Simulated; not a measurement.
# Relativistic treatment of YRh

```xyz
2
Lattice="3.4070 0.0000 0.0000 0.0000 3.4070 0.0000 0.0000 0.0000 3.4070" Properties=species:S:1:pos:R:3 pbc="T T T"
Y     1.7035    1.7035    1.7035
Rh    0.0000    0.0000    0.0000
```

Atoms are numbered in the order listed.

The cell is COD entry 2310893, as deposited and not checked against the literature; nothing was relaxed.

One fixed cell is solved with PBE by frozen-core PAW under different relativistic treatments. Pressure is positive in compression.

Settings: a Γ-centred 11×11×11 k mesh, Fermi–Dirac smearing of 0.08 eV, cutoff 420 eV, no spin polarisation.

| setting | P (GPa) | lowest level at Γ above −25 eV, from the valence-band top or, without a gap, the Fermi level (eV) |
| --- | --- | --- |
| scalar-relativistic | 2.67 | ? |
| with spin–orbit coupling | 2.71 | ? |

(1) What belongs in the row "scalar-relativistic", column "lowest level at Γ above −25 eV, from the valence-band top or, without a gap, the Fermi level (eV)"?

(2) Give the missing entry: row "with spin–orbit coupling", column "lowest level at Γ above −25 eV, from the valence-band top or, without a gap, the Fermi level (eV)".

Answers

(1) -21.97.

(2) -22.96.

Of two timed runs behind this (inputs of 2 atoms), the shorter needed 12 s of wall time and the longer 17 s, on one thread (processor not recorded). The program was a development build.
